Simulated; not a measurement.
Crystal: YCu.

```
Y Cu
1.0
     3.45812    0.00000    0.00000
     0.00000    3.45812    0.00000
     0.00000    0.00000    3.45812
Y Cu
1 1
Direct
  0.00000 0.00000 0.00000
  0.50000 0.50000 0.50000
```

The cell comes from a database or a generator and needn't be the stable form of this composition.

```yaml
Program: an electronic-structure code
Task: relaxation of cell and atoms
Functional: PBEsol
Dispersion: D3(BJ)
Potentials_or_basis: all-electron LAPW, scalar-relativistic
Basis_error_allowed: 0.001 eV/atom
k_mesh: 8 × 8 × 8
Occupations: fermi-dirac, width 0.05 eV
Spin: no spin polarisation
```

At the start: volume 20.68 Å³/atom.

Task: How do energy, volume and symmetry change on relaxing?

Result: Over 5 steps the energy falls by 30.3 meV/atom and the volume is 19.11 Å³/atom (-7.6 %); space group Pm-3m (No. 221, to 0.05 Å).

Step by step:
```csv
step,energy change (eV),largest force (eV/Å),volume (Å³)
1,0.0000,0.0000,41.35
2,-0.0337,0.0000,36.33
3,-0.0603,0.0000,38.45
4,-0.0607,0.0000,38.22
5,-0.0607,0.0000,38.22
```

Final structure:
```xyz
2
Lattice="3.3684 0.0000 0.0000 0.0000 3.3684 0.0000 0.0000 0.0000 3.3684" Properties=species:S:1:pos:R:3 pbc="T T T"
Y     0.0000    0.0000    0.0000
Cu    1.6842    1.6842    1.6842
```

The PBEsol+D3(BJ) cell relaxation behind this (2 atoms in its input) needed 72 s on one thread of AMD EPYC (Zen 3), with a peak memory of 0.33 GiB. Command: `dft run input.yaml --threads 1 --pin off --max-ram 3072MiB --backend cpu --events-out ev --progress --plain --runs-dir out`. The host was shared, and the program was a development build.
